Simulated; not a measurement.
# NbRu3 (P-6m2): equation of state, part 2 of 2

## Step 3: Single point, PBE, 14.43 Å³/atom (volume scaled by 0.96)

Input file input.yaml:

```yaml
crystal:
  lattice:
    - [2.7375550554, 0.0, 0.0]
    - [-1.3687775277, 2.3707922223, 0.0]
    - [0.0, 0.0, 8.8914511618]
  atoms:
    - { symbol: Ru, position: [0.3333333333, 0.6666666667, 0.235094] }
    - { symbol: Ru, position: [0.3333333333, 0.6666666667, 0.764906] }
    - { symbol: Ru, position: [0.0, 0.0, 0.0] }
    - { symbol: Nb, position: [0.0, 0.0, 0.5] }
hamiltonian:
  xc: pbe
  pseudopotentials: { kind: paw }
kpoints:
  mp_grid: { grid: [11, 11, 3] }
scf:
  occupations: { method: fermi_dirac, width: 0.05 }
output:
  forces: true
  stress: true
  eigenvalues: true
  write_density: true
  write_potential: true
  elf: true
  volumetric_format: npy
```

Potentials or basis: built-in PAW.

On the command line:

```
dft run input.yaml --threads 2 --pin off --max-ram 5120MiB --backend cpu --events-out ev --progress --plain --runs-dir out
```

What it wrote:

```text
Warning: RAYON_NUM_THREADS=2 ignored (pool sized by the plan → 2); use --threads N
Engine: dft, x86_64-unknown-linux-gnu
Pseudopotentials: kind: paw
Pseudopotential: Ru, paw, valence charge 16, recommended cutoff 420 eV (normal), Ru.paw
Pseudopotential: Nb, paw, valence charge 13, recommended cutoff 420 eV (normal), Nb.paw
Functional definition: PBE
  parameter kappa = 0.804
  parameter beta = 0.06672455060314922
  exchange = pbe_x(kappa = kappa, mu = beta*pi^2/3)
  correlation = pbe_c(beta = beta)
Crystal: 4 atoms, lattice volume = 57.707 Å³
Basis set: ecut = 420 eV, 1151 PW (Γ), exchange–correlation on 40×40×120 points (8 copies of the dense FFT grid, shifted against one another)
Bands: 37, of which v1, the nominal top of the filled ones, is band 31 counted from 1 (30 counted from 0)
Symmetry: 12 space group operations
Space group: P-6m2 (ITA 187), of the structure as read, at distance tolerance 3.9e-5 Å
k-points: 32 of 363 (time reversal used)
Non-local potential: Ru, projectors of the file, l = 0: 3, l = 1: 2, l = 2: 2, l = 3: 1
Non-local potential: Nb, projectors of the file, l = 0: 3, l = 1: 2, l = 2: 2, l = 3: 1
PAW form: soft (Blöchl's): semilocal exchange-correlation on the pseudo side does not see the compensation charge
PAW one-centre angular grid: Ru, 590 points (default); XC on 64 Gauss nodes
PAW one-centre angular grid: Nb, 590 points (default); XC on 64 Gauss nodes
Initial density: superposition of atomic densities (neutral atoms: chi_scale 0, normalization atom), corrected by the library's trained network
Initial wavefunctions: pseudopotential atomic-orbital guess
Functional: x = pbe(κ = 0.804, μ = 0.2195149727645171), c = pbe(β = 0.06672455060314922)
SCF iter   1: F=—  HF=-22188.183503 eV  |F-HF|=—  |Δ(HF+E_count)|=         —  Δρ=1.35e-2  dr2=2.57e-1  ethr=1.77e-3  ⟨swp⟩=5.4  Hψ=3985  notcnv=0
preconditioner: auto → Kerker (q_TF=auto, 2.754 Å⁻¹)  [metal: Δε(μ)=0.032 eV  Ē_g=4.723 eV  σ=0.050 eV  W_gap=0.16  n_scr=24 (ndim 8)  ℏωp=26.3 eV  f_vac=0.000  D(μ)=3.26/eV (n_scr^D=38)]
SCF iter   2: F=—  HF=-22188.175534 eV  |F-HF|=—  |Δ(HF+E_count)|=   7.97e-3  Δρ=7.13e-3  dr2=7.55e-2  ethr=4.21e-4  ⟨swp⟩=1.0  Hψ=1440  notcnv=0
SCF iter   3: F=—  HF=-22188.171636 eV  |F-HF|=—  |Δ(HF+E_count)|=   3.90e-3  Δρ=9.20e-4  dr2=9.62e-4  ethr=1.24e-4  ⟨swp⟩=1.1  Hψ=1171  notcnv=0
SCF iter   4: F=—  HF=-22188.171542 eV  |F-HF|=—  |Δ(HF+E_count)|=   9.39e-5  Δρ=1.93e-4  dr2=3.11e-5  ethr=1.58e-6  ⟨swp⟩=2.4  Hψ=1991  notcnv=0
SCF iter   5: F=—  HF=-22188.171548 eV  |F-HF|=—  |Δ(HF+E_count)|=   5.50e-6  Δρ=6.19e-5  dr2=7.96e-6  ethr=5.10e-8  ⟨swp⟩=2.0  Hψ=1667  notcnv=0  defer=1
SCF iter   6: F=—  HF=-22188.171547 eV  |F-HF|=—  |Δ(HF+E_count)|=   4.12e-7  Δρ=1.66e-5  dr2=1.20e-7  ethr=1.31e-8  ⟨swp⟩=1.2  Hψ=1175  notcnv=0  defer=1
SCF iter   7: F=-22188.171547 eV  HF=-22188.171547 eV  |F-HF|=5.26e-9  |Δ(HF+E_count)|=   1.58e-9  Δρ=3.94e-6  dr2=9.45e-9  ethr=1.64e-10  ⟨swp⟩=8.8  Hψ=7037  notcnv=0
SCF 1 converged in 7 iterations: F = -22188.171547 eV  dr2 = 9.45e-9
SCF converged after 7 iterations
Free energy (F): -22188.171547 eV
Harris-Foulkes:  -22188.171547 eV  (|F-HF|=5.26e-9)
Internal energy: -22188.144469 eV  (E = F + TS)
E sigma→0 (E₀):  -22188.158008 eV
Entropy (-TS):   -0.027079 eV (-6.770 meV/atom)
Fermi energy:    22.228951 eV
--- Per-component energies (eV) ---
  E_band       = -229.881730
  E_kinetic    = 1942.402674
  E_local      = -4944.604469  (includes V_loc(G=0)·N_el)
  E_nonlocal   = 1149.399172
  E_hartree    = 1664.640737
  E_xc         = -748.987770
  E_vxc        = -933.048274  (∫ρ·V_xc dr)
  E_paw        = -13455.987942  (= ΣΔE_a)
  E_vpaw       = -773.312940  (= ΣTr[D̂ρ^β])
  E_aug_tail   = -0.000530  (compensation charges beyond the density's cutoff)
  E_ewald      = -7795.006340
  E_smearing   = -0.027079  (= −TS)
  E_closure    = -0.000000  (closes the sum)
  Σ components = -22188.171547   (vs F -22188.171547, Δ=0.00e0)
--- Forces (eV/Å), atoms counted from 1 ---
  atom   1  Ru    -0.00000000    -0.00000000     0.01215111
  atom   2  Ru    -0.00000000    -0.00000000    -0.01215111
  atom   3  Ru     0.00000000     0.00000000     0.00000000
  atom   4  Nb     0.00000000     0.00000000     0.00000000
  max |Σ_I F_I| component: 9.83e-18 eV/Å
--- Stress (GPa, compression-positive) ---
        7.350064       0.000000       0.000000
        0.000000       7.350064       0.000000
        0.000000       0.000000       8.402540
  P = ⅓ Tr σ = 7.7009 GPa (77.009 kbar)
--- Band table (eV; the first three rows and the last of 32) ---
  k-point 0: bands = ["-50.9159", "-50.5527", "-50.5332", "-32.4013", "-21.2018", "-20.5751", "-20.5407", "-20.5407", "-20.2703", "-20.1736", "-20.1736", "-20.1591", "-20.1591", "-8.5234", "-7.4392", "-7.4392", "14.6589", "16.2144", "16.5061", "17.2820", "19.4493", "19.4493", "19.7037", "19.7037", "19.7487", "20.0425", "20.2648", "20.2648", "20.6242", "21.3291", "21.3291", "22.0585", "22.0585", "23.2678", "23.2678", "23.3876", "23.3876"]
  k-point 1: bands = ["-50.9159", "-50.5527", "-50.5332", "-32.4013", "-21.1995", "-20.5827", "-20.5407", "-20.5407", "-20.2649", "-20.1737", "-20.1737", "-20.1591", "-20.1591", "-8.5236", "-7.4392", "-7.4392", "14.8864", "15.9019", "16.3358", "17.3071", "19.4398", "19.4398", "19.7081", "19.7081", "19.8120", "20.2459", "20.2560", "20.2560", "21.1880", "21.3387", "21.3387", "22.2617", "22.2617", "22.7809", "22.7809", "22.8364", "23.6628"]
  k-point 2: bands = ["-50.9074", "-50.5454", "-50.5273", "-32.3746", "-21.1837", "-20.6566", "-20.5552", "-20.5059", "-20.3026", "-20.2126", "-20.1985", "-20.1864", "-20.1699", "-8.4984", "-7.6054", "-7.4757", "14.9565", "16.4567", "16.7760", "17.5518", "19.1675", "19.1988", "19.6579", "19.6586", "19.8530", "19.9671", "20.3187", "20.4834", "20.7955", "21.0387", "21.2285", "22.0531", "22.1165", "22.1831", "23.3156", "23.4182", "23.5502"]
  k-point 31: bands = ["-50.7946", "-50.4501", "-50.4500", "-32.0135", "-21.1427", "-21.0069", "-20.9968", "-20.6739", "-20.6252", "-20.5336", "-20.4814", "-20.4139", "-20.3528", "-8.9710", "-8.6014", "-8.1623", "17.0652", "17.5589", "17.8463", "18.1082", "18.3795", "18.6724", "18.8641", "19.1343", "19.7927", "19.9969", "20.4440", "20.9098", "21.2836", "22.0582", "22.8276", "23.4245", "23.8526", "24.1440", "24.1756", "25.7142", "29.0180"]
```

rho_z.tsv:

```text
# z_ang	rho[e/angstrom^3]
# format = dft-planar-average/11
# lattice	2.737555055	0.000000000	0.000000000
# lattice	-1.368777528	2.370792222	0.000000000
# lattice	0.000000000	0.000000000	8.891451162
# sites	4
# site	44	0.000000000	1.580528148	2.090326819
# site	44	0.000000000	1.580528148	6.801124342
# site	44	0.000000000	-0.000000000	0.000000000
# site	41	0.000000000	-0.000000000	4.445725581
0.000000	2.144440e0
0.148191	2.044854e0
0.296382	1.751362e0
0.444573	1.322893e0
0.592763	8.930082e-1
0.740954	5.830549e-1
0.889145	4.270776e-1
1.037336	3.844771e-1
1.185527	4.200693e-1
1.333718	5.630607e-1
1.481909	8.569648e-1
1.630099	1.276273e0
1.778290	1.709427e0
1.926481	2.024792e0
2.074672	2.151214e0
2.222863	2.069702e0
2.371054	1.785560e0
2.519244	1.358961e0
2.667435	9.183128e-1
2.815626	5.844333e-1
2.963817	3.973035e-1
3.112008	3.150254e-1
3.260199	2.848062e-1
3.408390	2.927785e-1
3.556580	3.522478e-1
3.704771	4.955623e-1
3.852962	7.404367e-1
4.001153	1.047692e0
4.149344	1.323676e0
4.297535	1.492384e0
4.445726	1.544515e0
4.593916	1.492384e0
4.742107	1.323676e0
4.890298	1.047692e0
5.038489	7.404367e-1
5.186680	4.955623e-1
5.334871	3.522478e-1
5.483062	2.927785e-1
5.631252	2.848062e-1
5.779443	3.150254e-1
5.927634	3.973035e-1
6.075825	5.844333e-1
6.224016	9.183128e-1
6.372207	1.358961e0
6.520398	1.785560e0
6.668588	2.069702e0
6.816779	2.151214e0
6.964970	2.024792e0
7.113161	1.709427e0
7.261352	1.276273e0
7.409543	8.569648e-1
7.557733	5.630607e-1
7.705924	4.200693e-1
7.854115	3.844771e-1
8.002306	4.270776e-1
8.150497	5.830549e-1
8.298688	8.930082e-1
8.446879	1.322893e0
8.595069	1.751362e0
8.743260	2.044854e0
```

v_z.tsv:

```text
# z_ang	v_es[eV]	v_tot[eV]
# format = dft-planar-average/11
# xc	pbe
# density_cutoff_ev	1680
# datasets	Ru=:simpson_from_first_knot:soft	Nb=:simpson_from_first_knot:soft
# lattice	2.737555055	0.000000000	0.000000000
# lattice	-1.368777528	2.370792222	0.000000000
# lattice	0.000000000	0.000000000	8.891451162
# sites	4
# site	44	0.000000000	1.580528148	2.090326819
# site	44	0.000000000	1.580528148	6.801124342
# site	44	0.000000000	-0.000000000	0.000000000
# site	41	0.000000000	-0.000000000	4.445725581
0.000000	-5.836586e0	-2.203556e1
0.148191	-4.485460e0	-2.050771e1
0.296382	-7.377471e-1	-1.621247e1
0.444573	4.626972e0	-9.960702e0
0.592763	1.051746e1	-2.975676e0
0.740954	1.564397e1	3.203341e0
[... 52 lines left out ...]
8.595069	-7.377471e-1	-1.621247e1
8.743260	-4.485460e0	-2.050771e1
```

It took 1.8 s on 2 threads of Intel Xeon Gold 6455B (Sapphire Rapids), shared host; peak memory 0.38 GiB.

Results:

| Item | Value |
| --- | --- |
| Free energy | -22188.1715 eV |
| Pressure | 7.7 GPa |
| Largest force | 0.012 eV/Å |
| Band gap on the k mesh | none (metal or under the smearing width) |

## Step 4: Single point, PBE, 14.73 Å³/atom (volume scaled by 0.98)

Changes to input.yaml since step 3:

```diff
@@ -2,5 +2,5 @@
   lattice:
-    - [2.7375550554, 0.0, 0.0]
-    - [-1.3687775277, 2.3707922223, 0.0]
-    - [0.0, 0.0, 8.8914511618]
+    - [2.7564353421, 0.0, 0.0]
+    - [-1.378217671, 2.3871430302, 0.0]
+    - [0.0, 0.0, 8.9527734525]
   atoms:
@@ -21,5 +21 @@
   eigenvalues: true
-  write_density: true
-  write_potential: true
-  elf: true
-  volumetric_format: npy
```

On the command line:

```
dft run input.yaml --threads 2 --pin off --max-ram 5120MiB --backend cpu --events-out ev --progress --plain --runs-dir out
```

Run time: 1.3 s. Hardware: 2 threads of Intel Xeon Gold 6455B (Sapphire Rapids), shared host; peak memory 0.38 GiB.

Results (log left out):

```
Free energy            : -22188.2069 eV
Pressure               : 1.8 GPa
Largest force          : 0.069 eV/Å
Band gap on the k mesh : none (metal or under the smearing width)
```

## Step 5: Single point, PBE, 15.03 Å³/atom

Changes to input.yaml since step 4:

```diff
@@ -2,5 +2,5 @@
   lattice:
-    - [2.7564353421, 0.0, 0.0]
-    - [-1.378217671, 2.3871430302, 0.0]
-    - [0.0, 0.0, 8.9527734525]
+    - [2.7750604702, 0.0, 0.0]
+    - [-1.3875302351, 2.4032728643, 0.0]
+    - [0.0, 0.0, 9.013267]
   atoms:
```

On the command line:

```
dft run input.yaml --threads 2 --pin off --max-ram 5120MiB --backend cpu --events-out ev --progress --plain --runs-dir out
```

Wall time 1.4 s (2 threads of Intel Xeon Gold 6455B (Sapphire Rapids), shared host); peak memory 0.38 GiB.

It converged, with:

```yaml
Free_energy: -22188.2007 eV
Pressure: -3.4 GPa
Largest_force: 0.141 eV/Å
Band_gap_on_the_k_mesh: none (metal or under the smearing width)
```

## Step 6: Single point, PBE, 15.33 Å³/atom (volume scaled by 1.02)

Changes to input.yaml since step 5:

```diff
@@ -2,5 +2,5 @@
   lattice:
-    - [2.7750604702, 0.0, 0.0]
-    - [-1.3875302351, 2.4032728643, 0.0]
-    - [0.0, 0.0, 9.013267]
+    - [2.7934388897, 0.0, 0.0]
+    - [-1.3967194449, 2.4191890425, 0.0]
+    - [0.0, 0.0, 9.0729592495]
   atoms:
```

Potentials or basis: built-in PAW.

On the command line:

```
dft run input.yaml --threads 2 --pin off --max-ram 5120MiB --backend cpu --events-out ev --progress --plain --runs-dir out
```

Wall time 1.4 s (2 threads of Intel Xeon Gold 6455B (Sapphire Rapids), shared host); peak memory 0.38 GiB.

The run converged. Its results:

| Property | Result |
| --- | --- |
| Free energy | -22188.1575 eV |
| Pressure | -8.0 GPa |
| Largest force | 0.205 eV/Å |
| Band gap on the k mesh | none (metal or under the smearing width) |

## Step 7: Single point, PBE, 15.63 Å³/atom (volume scaled by 1.04)

Changes to input.yaml since step 6:

```diff
@@ -2,5 +2,5 @@
   lattice:
-    - [2.7934388897, 0.0, 0.0]
-    - [-1.3967194449, 2.4191890425, 0.0]
-    - [0.0, 0.0, 9.0729592495]
+    - [2.8115786116, 0.0, 0.0]
+    - [-1.4057893058, 2.4348985024, 0.0]
+    - [0.0, 0.0, 9.1318762202]
   atoms:
```

On the command line:

```
dft run input.yaml --threads 2 --pin off --max-ram 5120MiB --backend cpu --events-out ev --progress --plain --runs-dir out
```

Wall time 1.4 s (2 threads of Intel Xeon Gold 6455B (Sapphire Rapids), shared host); peak memory 0.38 GiB.

Results (log left out):

- Free energy: -22188.0813 eV
- Pressure: -12.2 GPa
- Largest force: 0.261 eV/Å
- Band gap on the k mesh: none (metal or under the smearing width)

## Step 8: Single point, PBE, 15.93 Å³/atom (volume scaled by 1.06)

Changes to input.yaml since step 7:

```diff
@@ -2,5 +2,5 @@
   lattice:
-    - [2.8115786116, 0.0, 0.0]
-    - [-1.4057893058, 2.4348985024, 0.0]
-    - [0.0, 0.0, 9.1318762202]
+    - [2.8294872384, 0.0, 0.0]
+    - [-1.4147436192, 2.4504078282, 0.0]
+    - [0.0, 0.0, 9.1900426051]
   atoms:
@@ -21 +21,5 @@
   eigenvalues: true
+  write_density: true
+  write_potential: true
+  elf: true
+  volumetric_format: npy
```

On the command line:

```
dft run input.yaml --threads 2 --pin off --max-ram 5120MiB --backend cpu --events-out ev --progress --plain --runs-dir out
```

It took 2 s on 2 threads of Intel Xeon Gold 6455B (Sapphire Rapids), shared host; peak memory 0.39 GiB.

It converged, with:

```yaml
Free_energy: -22187.9756 eV
Pressure: -15.9 GPa
Largest_force: 0.311 eV/Å
Band_gap_on_the_k_mesh: none (metal or under the smearing width)
```

## Step 9: Equation of state, PBE

Potentials or basis: built-in PAW.

This step only gathers the single runs of the series.

What came out:

```
Equilibrium volume                        : 14.83 Å³/atom
Bulk modulus at fixed shape and positions : 262 GPa
Pressure derivative of the bulk modulus   : 4.7
```

Energy against volume, from the lowest point:
| volume (Å³/atom) | energy (meV/atom) |
| --- | --- |
| 14.126 | 29.34 |
| 14.427 | 8.84 |
| 14.727 | 0.00 |
| 15.028 | 1.55 |
| 15.328 | 12.35 |
| 15.629 | 31.42 |
| 15.930 | 57.83 |

Caveat: the cell was scaled at fixed shape and fractional positions, which overstates the stiffness of a crystal with free parameters, most of all of layers and chains.
